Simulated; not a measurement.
Crystal: YbAl3.

```
CELL_PARAMETERS angstrom
4.29210 0.00000 0.00000
0.00000 4.29210 0.00000
0.00000 0.00000 4.29210
ATOMIC_POSITIONS crystal
Yb 0.00000 0.00000 0.00000
Al 0.50000 0.00000 0.50000
Al 0.50000 0.50000 0.00000
Al 0.00000 0.50000 0.50000
```

The cell comes from a database or a generator and needn't be the stable form of this composition.

```yaml
Program: an electronic-structure code
Task: relaxation of cell and atoms
Functional: PBEsol
Dispersion: D4
Potentials_or_basis: built-in PAW
Cutoff: "420 eV (not typed: the program's choice for these potentials)"
k_mesh: 6 × 6 × 6
Occupations: fermi-dirac, width 0.05 eV
Spin: collinear spin, ferromagnetic start
Starting_moments: "[1.0, 0.0, 0.0, 0.0] μB"
```

At the start: volume 19.77 Å³/atom.

Task: How do energy, volume and symmetry change on relaxing?

Result: It ends after 6 steps and the volume is 17.89 Å³/atom (-9.5 %); space group Pm-3m (No. 221, to 0.05 Å); moment 0.00 μB per cell.

Step by step:
| step | energy change (eV) | largest force (eV/Å) | volume (Å³) |
| --- | --- | --- | --- |
| 1 | 0.0000 | 0.0000 | 79.07 |
| 2 | -0.1165 | 0.0000 | 67.89 |
| 3 | -0.1652 | 0.0000 | 72.18 |
| 4 | -0.1667 | 0.0000 | 71.60 |
| 5 | -0.1667 | 0.0000 | 71.55 |
| 6 | -0.1655 | 0.0000 | 71.55 |

Final structure:
```xyz
4
Lattice="4.1516 0.0000 0.0000 0.0000 4.1516 0.0000 0.0000 0.0000 4.1516" Properties=species:S:1:pos:R:3 pbc="T T T"
Yb    0.0000    0.0000    0.0000
Al    2.0758    0.0000    2.0758
Al    2.0758    2.0758    0.0000
Al    0.0000    2.0758    2.0758
```

Caveat: the plane-wave basis is chosen anew once the cell has moved, so the energies of steps on either side of that aren't comparable; without U or exact exchange the f levels are misplaced, which can close gaps and shift moments and volumes; pairwise dispersion overbinds metals, which lowers pressure and volume; the PAW data sets come from PBE, with cores solved anew for the run's functional, which leaves a small shift of forces and pressure; the starting moments weren't kept.

The PBEsol+D4 cell relaxation behind this (4 atoms in its input) took 22 s of wall time on 2 threads of Arm Neoverse V1, with a peak memory of 0.36 GiB. Command: `dft run input.yaml --threads 2 --pin off --max-ram 5632MiB --backend cpu --events-out ev --progress --plain --runs-dir out`. The host was shared, and the program was a development build.
